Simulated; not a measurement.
## LiNbO3: which input changes reach the field gradients?

Cell: a structure deposited in the COD, atoms as given.

Space group R3c:H (No. 161); a = 5.1502, c = 13.8653 Å, γ = 120.00°.

| site | Wyckoff | site symmetry | x | y | z |
| --- | --- | --- | --- | --- | --- |
| Li | 6a | 3. | 0.0000 | 0.0000 | 0.2750 |
| Nb | 6a | 3. | 0.0000 | 0.0000 | 0.0000 |
| O | 18b | 1 | 0.7148 | 0.6766 | 0.3914 |

One atom of each set is listed; the run and its k-mesh use a cell of 10 atoms with edges of 5.50, 5.50, 5.50 Å.

Reference run. Computed with an electronic-structure code: DFT, PBE, plane waves and PAW, scalar-relativistic, 420 eV cutoff, Γ-centred 7×7×7 k-points, Fermi–Dirac smearing 0.02 eV.

It gives V_zz (10²¹ V/m²) Nb 5.91 (η 0.00), O 1.99 (η 0.98), among others. Each of these runs changes the input as listed (caps on SCF iterations aside):

A. hamiltonian.pseudopotentials: {kind: paw} → {kind: nc}
B. basis.ecutwfc: not typed → 350 eV

Question: How does each run end, and how far do the gradients move?

Answer: 

```json
{"run": "A", "Nb V_zz (η)": "–", "O V_zz (η)": "–", "largest change of a gradient tensor, all atoms": "–", "note": "refused: output.efg without hamiltonian.pseudopotentials.kind: paw|paw_fr|all_electron or hamiltonian.pseudopotentials.kind: all_electron — the all-electron EFG reconstruction …"}
{"run": "B", "Nb V_zz (η)": "5.90 (0.00)", "O V_zz (η)": "1.97 (0.98)", "largest change of a gradient tensor, all atoms": "0.03", "note": "converged; cutoff below the recommended one"}
```

Run B moves a gradient tensor by up to 0.03, on O (V_zz from 1.99 to 1.97).

On the reference run: The calculated pressure of 7 GPa (PBE) comes partly from the unrelaxed atoms: it is 2.9 GPa once they are relaxed in the same cell. The largest force is 1.2 eV/Å, so the atoms aren't at the calculated equilibrium and relaxing them would move these values. Without spin–orbit coupling (the program notes it for Nb) the gradients can shift by some per cent, and by up to a factor of two, as the program warns. With these PAW files V_zz is typically within 2 to 3 % of all-electron values, but misses above 10 % occur on Li.
